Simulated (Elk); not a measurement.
**Si: equation of state with PBEsol**

The system is Si.

```xyz
2
Lattice="0.0000 2.7219 2.7219 2.7219 0.0000 2.7219 2.7219 2.7219 0.0000" Properties=species:S:1:pos:R:3 pbc="T T T"
Si    2.7219    2.7219    2.7219
Si    4.0828    4.0828    4.0828
```

- Program: Elk 11.2.3 (patched build)
- Task: equation of state
- Functional: PBEsol
- Potentials or basis: APW+lo converged
- rgkmax: 10
- k mesh: 8 × 8 × 8
- Occupations: fermi-dirac, width 0.05 eV
- Spin: no spin polarisation

```json
{
 "Equilibrium volume": "20.05 Å³/atom",
 "Bulk modulus": "94 GPa",
 "Pressure derivative of the bulk modulus": "4.3"
}
```

Energy against volume, from the lowest point:
```tsv
volume (Å³/atom)	energy (meV/atom)
18.955	19.20
19.358	7.30
19.761	1.09
20.165	0.00
20.568	3.52
20.971	11.19
21.375	22.58
```

All runs of the series together: 4.8 min on 2 threads of Arm Neoverse V2 (shared host).
